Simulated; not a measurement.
Level of theory: DFT PBE, scalar-relativistic, plane waves, PAW. Settings: cutoff 420 eV, Γ-centred meshes spaced at most about 0.3 Å⁻¹, and about 0.25 Å⁻¹ or finer for metals (2π included), Gaussian smearing. No spin polarisation.

All energies are static (0 K, no zero-point motion).

Compare these two cells of Te2Pd3, each relaxed at this level.

A.

```
Te Pd
1.0
    -2.64161    2.64161    4.22978
     2.64161   -2.64161    4.22978
     2.64161    2.64161   -4.22978
Te Pd
2 3
Direct
  0.80806 0.80806 0.00000
  0.19194 0.19194 0.00000
  0.75000 0.25000 0.50000
  0.25000 0.75000 0.50000
  0.50000 0.50000 0.00000
```

B.

```
Te Pd
1.0
     1.96604   -6.40931    0.00000
     1.96604    6.40931    0.00000
     0.00000    0.00000    8.00951
Te Pd
4 6
Direct
  0.00000 0.00000 0.50000
  0.00000 0.00000 0.00000
  0.74252 0.25748 0.25000
  0.25748 0.74252 0.75000
  0.53395 0.46604 0.25000
  0.46604 0.53395 0.75000
  0.66278 0.33722 0.56671
  0.33722 0.66278 0.43328
  0.33722 0.66278 0.06671
  0.66278 0.33722 0.93329
```

Task: Which would you expect to be lower, and how large is the difference?

Result: B is lower, by 0.34 eV/atom. A has space group I4/mmm (No. 139), 23.6 Å³/atom and no gap on its mesh; B has space group Cmcm (No. 63), 20.2 Å³/atom and no gap. Counting Te atoms around Pd (those within 1.25 times the shortest such distance or 1.15 times the sum of covalent radii; a slash parts the counts of unlike sites), A has Pd 2/4 and B has Pd 5. The denser one is the lower, and pressure would at first widen the difference. Origin: A, invented; B, reached from a Materials Project cell.

These runs have no spin–orbit coupling, which can matter for Te. Cells relaxed within their symmetry can be saddle points.
